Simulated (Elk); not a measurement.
## Density of states of YbSb

```
CELL_PARAMETERS angstrom
0.00000 3.19058 3.19058
3.19058 0.00000 3.19058
3.19058 3.19058 0.00000
ATOMIC_POSITIONS crystal
Yb 0.00000 0.00000 0.00000
Sb 0.50000 0.50000 0.50000
```

Conventional cell: a = 6.381 Å, b = 6.381 Å, c = 6.381 Å, α = 90.00°, β = 90.00°, γ = 90.00°. Yb (atom 1) is surrounded by 6 Sb at 3.19 Å. Around Sb (atom 2) lie 6 Yb at 3.19 Å.

The cell is the one relaxed in the Materials Project (mp-1916), not relaxed further here; entries there can be hypothetical.

Where the f shell is localised, expect the real compound to differ from this run without U.

No spin–orbit coupling, which matters for the heavy atoms here.

The calculation used DFT, PBE, all-electron APW+lo, Dirac cores, scalar-relativistic bands (Elk 11.2.3 with local patches).

Settings: a Γ-centred 9×9×9 k mesh, Fermi–Dirac smearing of 0.0272 eV, R·Kmax = 8 on the mean sphere radius, lmax = 10, no spin polarisation; no run of a second program bears this one out, and levels, gaps and moments can depend on Elk's basis and start.

Problem. Which of the resolved shells contributes most within 0.3 eV of the Fermi level?

Solution. Yb f, with 86 % of all states there; Sb p follows with 5 %.

Problem. Where is the centre of the filled Yb f states between -15 eV and the top of the filled states?

Solution. -0.34 eV from the Fermi level.

Problem. Tabulate the density of states.

Solution. States per eV and cell, averaged over 0.6 eV, from -3.8 to 3.5 eV, with energies (bin centres) from the Fermi level; empty bins are left out. The partial columns, the largest 5 alone, are parts inside the muffin-tin spheres by angular momentum, or the part between the spheres (interstitial), summed over atoms of an element.
```csv
E (eV),total,Yb f,interstitial,Sb p,Yb d,Yb s
-3.6,0.03,0.00,0.02,0.01,0.00,0.00
-3.0,0.63,0.00,0.37,0.17,0.02,0.06
-2.4,1.76,0.01,1.00,0.49,0.06,0.13
-1.9,0.96,0.02,0.52,0.28,0.04,0.04
-1.3,1.88,0.16,0.92,0.58,0.11,0.03
-0.7,10.85,7.62,1.59,1.21,0.33,0.02
-0.1,17.41,15.84,0.80,0.53,0.18,0.01
0.5,0.93,0.34,0.27,0.24,0.06,0.00
1.0,0.13,0.02,0.05,0.05,0.01,0.00
1.6,0.22,0.00,0.13,0.01,0.06,0.00
2.2,0.58,0.01,0.33,0.03,0.18,0.01
2.8,1.26,0.02,0.66,0.05,0.40,0.06
3.3,2.03,0.02,1.01,0.07,0.63,0.15
```

The Elk run behind this (2 atoms in its input) took 2.5 min of wall time on one thread of Arm Neoverse N1. The command was `OMP_NUM_THREADS=1 elk`. The host was shared, so the time is rough.
